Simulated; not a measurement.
ZnO (started from an entry of an open crystallographic database) at its r2SCAN geometry, run at 4 levels of theory. Spin-unpolarised throughout; all numbers are computed.

The r2SCAN input:
```yaml
crystal:
  lattice:
    - [0.0, 2.2763957648, 2.2763957648]
    - [2.2763957648, 0.0, 2.2763957648]
    - [2.2763957648, 2.2763957648, 0.0]
  atoms:
    - { symbol: Zn, position: [0.0, 0.0, 0.0] }
    - { symbol: O, position: [0.25, 0.25, 0.25] }
kpoints:
  mp_grid: { grid: [10, 10, 10] }
  band_path:
    path:
      - [0.0, 0.0, 0.0]
      - [-0.5, -0.5, 0.0]
      - [-0.375, -0.375, 0.25]
      - [-0.375, 0.0, 0.375]
      - [0.0, 0.0, 0.5]
      - [-0.5, -0.25, 0.25]
    npoints: 1
hamiltonian:
  xc: r2scan
scf:
  occupations: { method: fixed }
  n_extra_bands: 4
output:
  forces: true
  stress: true
  eigenvalues: true
```

Main results, then, where recorded, the levels near the gap in eV from the Fermi energy (columns number the bands from 0), one row a point of the path (Γ, X, U, K, L, W):
```
Crystal: 2 atoms, lattice volume = 23.592 Å³
Symmetry: 24 space group operations
Space group: F-43m (ITA 216)
```
```
Basis set: ecut = 500 eV, 609 PW (Γ)
k-points: 47 of 1000 (time reversal used)
SCF 1 converged in 8 iterations: F = -3894.908657 eV  dr2 = 2.45e-8
Free energy (F): -3894.908657 eV
Fermi energy:    6.981956 eV
--- Stress (GPa, compression-positive) ---
       -0.006672       0.000000       0.000000
        0.000000      -0.006672       0.000000
        0.000000       0.000000      -0.006672
  P = ⅓ Tr σ = -0.0067 GPa (-0.067 kbar)
```
```tsv
band_6	band_7	band_8	band_9	band_10	band_11
0.000	0.000	0.000	1.129	14.377	14.377
-3.244	-2.305	-2.305	5.738	9.805	11.972
-4.110	-2.720	-1.770	7.194	9.387	11.303
-4.110	-2.720	-1.770	7.194	9.387	11.303
-4.185	-0.832	-0.832	6.137	8.548	13.955
-3.738	-3.066	-2.158	7.753	9.827	11.744
```

r2SCAN gives a direct gap of 1.13 eV at Γ.

Question: In the first input these blocks are replaced (the band path and keys that only write files left aside):
```yaml
kpoints:
  mp_grid: { grid: [6, 6, 6] }
hamiltonian:
  xc: hse06
```
What comes out?

Answer:
```
Basis set: ecut = 420 eV, 459 PW (Γ)
k-points: 16 of 216 (time reversal used)
SCF 1 stopped early in 3 iterations: F = -3886.817182 eV  dr2 = 6.93e-6
Exchange kernel: α = 0.2500, screened, ω = 0.2079 Å⁻¹, Wigner–Seitz truncation, v(0) = 1042.8056 eV·Å³, q-mesh 6×6×6
SCF 2 stopped early in 7 iterations: F = -3886.683103 eV  dr2 = 7.31e-7
hybrid outer 1: dexx = +1.184e-2 eV, tail = 4.56e-5 eV
SCF 3 converged in 4 iterations: F = -3886.682485 eV  dr2 = 2.24e-9
hybrid outer 2: dexx = +6.969e-7 eV, tail = 1.84e-8 eV, Δε = 5.20e-3 eV
Free energy (F): -3886.682484 eV
Fermi energy:    6.071917 eV
--- Stress (GPa, compression-positive) ---
        1.678739       0.000000       0.000000
        0.000000       1.678739       0.000000
        0.000000       0.000000       1.678739
  P = ⅓ Tr σ = 1.6787 GPa (16.787 kbar)
```
```tsv
band_6	band_7	band_8	band_9	band_10	band_11
0.000	0.000	0.000	2.406	15.700	15.700
-3.706	-2.368	-2.368	6.932	11.405	13.301
-4.312	-3.005	-1.838	8.444	10.965	12.736
-4.312	-3.005	-1.838	8.444	10.965	12.736
-5.093	-0.859	-0.859	7.527	10.014	15.298
-4.054	-3.047	-2.428	9.029	11.477	13.108
```
With HSE06 the gap is 2.41 eV and direct, at Γ. The mean pressure is +1.7 GPa (compression positive), so HSE06 would enlarge the cell's volume. (The program warns that its thresholds are loose for a hybrid's stress.)

DDH-PBE0. Against the first input these blocks differ (the band path and keys that only write files left aside):
```yaml
crystal:
  host: atoms
kpoints:
  mp_grid: { grid: [6, 6, 6] }
hamiltonian:
  xc:
    exchange: pbe
    correlation: pbe
    exx: { coeff: inverse_dielectric }
```

```
ε∞ on k-mesh 4×4×4 of a primitive cell: xx 5.3490, yy 5.3490, zz 5.3490; 3/Tr ε∞, of that cell with its empty space = 0.1869503817853415
Basis set: ecut = 420 eV, 459 PW (Γ)
k-points: 16 of 216 (time reversal used)
SCF 1 stopped early in 3 iterations: F = -3886.815226 eV  dr2 = 6.03e-6
SCF 2 stopped early in 7 iterations: F = -3886.814175 eV  dr2 = 4.08e-7
hybrid outer 1: dexx = +6.839e-3 eV, tail = 1.55e-5 eV
SCF 3 converged in 4 iterations: F = -3886.813946 eV  dr2 = 9.08e-10
hybrid outer 2: dexx = +2.203e-7 eV, tail = 5.22e-9 eV, Δε = 3.20e-3 eV
Free energy (F): -3886.813946 eV
Fermi energy:    6.109985 eV
--- Stress (GPa, compression-positive) ---
        2.551167       0.000000       0.000000
        0.000000       2.551167       0.000000
        0.000000       0.000000       2.551167
  P = ⅓ Tr σ = 2.5512 GPa (25.512 kbar)
```
```tsv
band_6	band_7	band_8	band_9	band_10	band_11
0.000	0.000	0.000	2.472	15.707	15.707
-3.628	-2.365	-2.365	7.049	11.365	13.368
-4.328	-2.963	-1.834	8.551	10.941	12.763
-4.328	-2.963	-1.834	8.551	10.941	12.763
-4.901	-0.862	-0.862	7.565	10.061	15.330
-4.030	-3.075	-2.380	9.136	11.422	13.163
```

The DDH-PBE0 gap is direct at Γ: 2.47 eV. At this geometry DDH-PBE0 finds +2.6 GPa, compression counted positive: its own equilibrium volume is larger. (The program warns that its thresholds are loose for a hybrid's stress.)

Question: In the first input these blocks are replaced (the band path and keys that only write files left aside):
```yaml
kpoints:
  mp_grid: { grid: [6, 6, 6] }
hamiltonian:
  xc: pbe0
```
What comes out?

Answer:
```
Basis set: ecut = 420 eV, 459 PW (Γ)
k-points: 16 of 216 (time reversal used)
SCF 1 stopped early in 3 iterations: F = -3886.816497 eV  dr2 = 6.68e-6
SCF 2 stopped early in 7 iterations: F = -3886.842737 eV  dr2 = 2.64e-6
hybrid outer 1: dexx = +1.574e-2 eV, tail = 5.10e-5 eV
SCF 3 converged in 4 iterations: F = -3886.842196 eV  dr2 = 3.33e-9
hybrid outer 2: dexx = +8.011e-7 eV, tail = 2.35e-8 eV, Δε = 5.23e-3 eV
Free energy (F): -3886.842196 eV
Fermi energy:    5.680147 eV
--- Stress (GPa, compression-positive) ---
        1.453681       0.000000       0.000000
        0.000000       1.453681       0.000000
        0.000000       0.000000       1.453681
  P = ⅓ Tr σ = 1.4537 GPa (14.537 kbar)
```
```tsv
band_6	band_7	band_8	band_9	band_10	band_11
0.000	0.000	0.000	3.097	16.459	16.459
-3.738	-2.388	-2.388	7.663	12.165	14.048
-4.349	-3.036	-1.857	9.186	11.727	13.491
-4.349	-3.036	-1.857	9.186	11.727	13.491
-5.127	-0.872	-0.872	8.264	10.775	16.058
-4.089	-3.078	-2.455	9.777	12.244	13.857
```
With PBE0 the gap is 3.10 eV and direct, at Γ. At this geometry PBE0 finds +1.5 GPa, compression counted positive: its own equilibrium volume is larger. The stress of a hybrid is loosely converged here.

Small level splittings and stresses of the hybrids carry the error of their coarser meshes.

Totals of different functionals can't be compared.

The meshes of the hybrids are coarse, so their gaps aren't converged to the digits shown.

Timing: 8 timed runs behind this (inputs of 2 atoms) took 1.5 to 30 s of wall time each (median 10 s), on 2 threads of Arm Neoverse V1. Among them: PBE band structure, 1.5 s; r2SCAN single point, 2.5 s; PBE relaxation, 2.5 s; r2SCAN relaxation, 5.6 s; PBE0 single point, 26 s; HSE06 single point, 26 s. Launch command: `dft run input.yaml --threads 2 --pin off --max-ram 2211MiB --backend cpu --events-out ev --progress --plain --runs-dir out`. This isn't a like-for-like benchmark. The machines were shared, and the program was a development build.
